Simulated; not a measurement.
# Ga24CN23: the cost of one run

Program: an electronic-structure code. Level of theory: DFT, PBE, plane-wave PAW, default files, scalar-relativistic, as far as a step names no other. These are calculated values, not measurements.

The COD entry's cell or inner coordinates are ideal or old and differ from later refinements, so a difference from it is no clean test against experiment.

### Step 1. The starting structure

The structure is triclinic, space group P1 (No. 1). Conventional cell: a = 6.360 Å, b = 8.413 Å, c = 10.332 Å, α = 90.00°, β = 90.00°, γ = 100.89°. Ga (site symmetry 1) is surrounded by 1 C at 1.94 Å and 3 N at 1.95 Å. Ga (site symmetry 1) is surrounded by 4 N at 1.94 to 1.95 Å. Only part of the 48 independent sites is listed.

Structure file:

```cif
data_structure
_symmetry_space_group_name_H-M 'P1'
_symmetry_Int_Tables_number 1
_cell_length_a 6.3600
_cell_length_b 8.4135
_cell_length_c 10.3320
_cell_angle_alpha 90.000
_cell_angle_beta 90.000
_cell_angle_gamma 100.893
_cell_volume 542.90
loop_
_atom_site_label
_atom_site_type_symbol
_atom_site_symmetry_multiplicity
_atom_site_Wyckoff_symbol
_atom_site_fract_x
_atom_site_fract_y
_atom_site_fract_z
_atom_site_occupancy
Ga1 Ga 1 a 0.94444 0.77778 0.00000 1
Ga2 Ga 1 a 0.94444 0.77778 0.50000 1
Ga3 Ga 1 a 0.61111 0.44444 0.00000 1
Ga4 Ga 1 a 0.61111 0.44444 0.50000 1
Ga5 Ga 1 a 0.27778 0.11111 0.00000 1
Ga6 Ga 1 a 0.27778 0.11111 0.50000 1
Ga7 Ga 1 a 0.44444 0.77778 0.00000 1
Ga8 Ga 1 a 0.44444 0.77778 0.50000 1
Ga9 Ga 1 a 0.11111 0.44444 0.00000 1
Ga10 Ga 1 a 0.11111 0.44444 0.50000 1
Ga11 Ga 1 a 0.77778 0.11111 0.00000 1
Ga12 Ga 1 a 0.77778 0.11111 0.50000 1
Ga13 Ga 1 a 0.22222 0.88889 0.75000 1
Ga14 Ga 1 a 0.22222 0.88889 0.25000 1
Ga15 Ga 1 a 0.88889 0.55556 0.75000 1
Ga16 Ga 1 a 0.88889 0.55556 0.25000 1
Ga17 Ga 1 a 0.55556 0.22222 0.75000 1
Ga18 Ga 1 a 0.55556 0.22222 0.25000 1
Ga19 Ga 1 a 0.72222 0.88889 0.75000 1
Ga20 Ga 1 a 0.72222 0.88889 0.25000 1
Ga21 Ga 1 a 0.38889 0.55556 0.75000 1
Ga22 Ga 1 a 0.38889 0.55556 0.25000 1
Ga23 Ga 1 a 0.05556 0.22222 0.75000 1
Ga24 Ga 1 a 0.05556 0.22222 0.25000 1
C1 C 1 a 0.94444 0.77778 0.81250 1
N1 N 1 a 0.94444 0.77778 0.31250 1
N2 N 1 a 0.61111 0.44444 0.81250 1
N3 N 1 a 0.61111 0.44444 0.31250 1
N4 N 1 a 0.27778 0.11111 0.81250 1
N5 N 1 a 0.27778 0.11111 0.31250 1
N6 N 1 a 0.44444 0.77778 0.81250 1
N7 N 1 a 0.44444 0.77778 0.31250 1
N8 N 1 a 0.11111 0.44444 0.81250 1
N9 N 1 a 0.11111 0.44444 0.31250 1
N10 N 1 a 0.77778 0.11111 0.81250 1
N11 N 1 a 0.77778 0.11111 0.31250 1
N12 N 1 a 0.22222 0.88889 0.56250 1
N13 N 1 a 0.22222 0.88889 0.06250 1
N14 N 1 a 0.88889 0.55556 0.56250 1
N15 N 1 a 0.88889 0.55556 0.06250 1
N16 N 1 a 0.55556 0.22222 0.56250 1
N17 N 1 a 0.55556 0.22222 0.06250 1
N18 N 1 a 0.72222 0.88889 0.56250 1
N19 N 1 a 0.72222 0.88889 0.06250 1
N20 N 1 a 0.38889 0.55556 0.56250 1
N21 N 1 a 0.38889 0.55556 0.06250 1
N22 N 1 a 0.05556 0.22222 0.56250 1
N23 N 1 a 0.05556 0.22222 0.06250 1
```

Atom 25 of the input is the impurity.

### Step 2. First run, atoms as given

input.yaml

```yaml
crystal:
  lattice:
    - [6.36, 0.0, 0.0]
    - [-4.77, 8.261882352, 0.0]
    - [0.0, 0.0, 10.332]
  atoms:
    - { symbol: Ga, position: [0.1666666666, 0.2222222222, 0.0] }
    - { symbol: Ga, position: [0.1666666666, 0.2222222222, 0.5] }
    - { symbol: Ga, position: [0.1666666666, 0.5555555556, 0.0] }
    - { symbol: Ga, position: [0.1666666666, 0.5555555556, 0.5] }
    - { symbol: Ga, position: [0.1666666666, 0.8888888889, 0.0] }
    - { symbol: Ga, position: [0.1666666666, 0.8888888889, 0.5] }
    - { symbol: Ga, position: [0.6666666666, 0.2222222222, 0.0] }
    - { symbol: Ga, position: [0.6666666666, 0.2222222222, 0.5] }
    - { symbol: Ga, position: [0.6666666666, 0.5555555556, 0.0] }
    - { symbol: Ga, position: [0.6666666666, 0.5555555556, 0.5] }
    - { symbol: Ga, position: [0.6666666666, 0.8888888889, 0.0] }
    - { symbol: Ga, position: [0.6666666666, 0.8888888889, 0.5] }
    - { symbol: Ga, position: [0.3333333334, 0.1111111111, 0.25] }
    - { symbol: Ga, position: [0.3333333334, 0.1111111111, 0.75] }
    - { symbol: Ga, position: [0.3333333334, 0.4444444444, 0.25] }
    - { symbol: Ga, position: [0.3333333334, 0.4444444444, 0.75] }
    - { symbol: Ga, position: [0.3333333334, 0.7777777778, 0.25] }
    - { symbol: Ga, position: [0.3333333334, 0.7777777778, 0.75] }
    - { symbol: Ga, position: [0.8333333334, 0.1111111111, 0.25] }
    - { symbol: Ga, position: [0.8333333334, 0.1111111111, 0.75] }
    - { symbol: Ga, position: [0.8333333334, 0.4444444444, 0.25] }
    - { symbol: Ga, position: [0.8333333334, 0.4444444444, 0.75] }
    - { symbol: Ga, position: [0.8333333334, 0.7777777778, 0.25] }
    - { symbol: Ga, position: [0.8333333334, 0.7777777778, 0.75] }
    - { symbol: C, position: [0.1666666666, 0.2222222222, 0.1875] }
    - { symbol: "N", position: [0.1666666666, 0.2222222222, 0.6875] }
    - { symbol: "N", position: [0.1666666666, 0.5555555556, 0.1875] }
    - { symbol: "N", position: [0.1666666666, 0.5555555556, 0.6875] }
    - { symbol: "N", position: [0.1666666666, 0.8888888889, 0.1875] }
    - { symbol: "N", position: [0.1666666666, 0.8888888889, 0.6875] }
    - { symbol: "N", position: [0.6666666666, 0.2222222222, 0.1875] }
    - { symbol: "N", position: [0.6666666666, 0.2222222222, 0.6875] }
    - { symbol: "N", position: [0.6666666666, 0.5555555556, 0.1875] }
    - { symbol: "N", position: [0.6666666666, 0.5555555556, 0.6875] }
    - { symbol: "N", position: [0.6666666666, 0.8888888889, 0.1875] }
    - { symbol: "N", position: [0.6666666666, 0.8888888889, 0.6875] }
    - { symbol: "N", position: [0.3333333334, 0.1111111111, 0.4375] }
    - { symbol: "N", position: [0.3333333334, 0.1111111111, 0.9375] }
    - { symbol: "N", position: [0.3333333334, 0.4444444444, 0.4375] }
    - { symbol: "N", position: [0.3333333334, 0.4444444444, 0.9375] }
    - { symbol: "N", position: [0.3333333334, 0.7777777778, 0.4375] }
    - { symbol: "N", position: [0.3333333334, 0.7777777778, 0.9375] }
    - { symbol: "N", position: [0.8333333334, 0.1111111111, 0.4375] }
    - { symbol: "N", position: [0.8333333334, 0.1111111111, 0.9375] }
    - { symbol: "N", position: [0.8333333334, 0.4444444444, 0.4375] }
    - { symbol: "N", position: [0.8333333334, 0.4444444444, 0.9375] }
    - { symbol: "N", position: [0.8333333334, 0.7777777778, 0.4375] }
    - { symbol: "N", position: [0.8333333334, 0.7777777778, 0.9375] }
total_charge: -1
kpoints:
  mp_grid: { grid: [4, 3, 2] }
scf:
  occupations: { method: fermi_dirac, width: 0.01 }
hamiltonian:
  xc: pbe
  pseudopotentials: { kind: paw }
output:
  forces: true
  stress: true
  populations: true
  efg:
    quadrupole_moments_barn: { Ga: 0.107, "N": 0.02044 }
    contact_densities: true
  write_density: true
  write_potential: true
  elf: true
  volumetric_format: npy
```

On the command line:

```
dft run input.yaml --threads 4 --pin off --max-ram 8192MiB --backend cpu --events-out ev --progress --plain --runs-dir out
```

Q: Estimate wall time and peak memory on 4 threads of AMD EPYC 9R45 (Zen 5), shared host.

About 36 s, with a peak of 3.6 GiB.
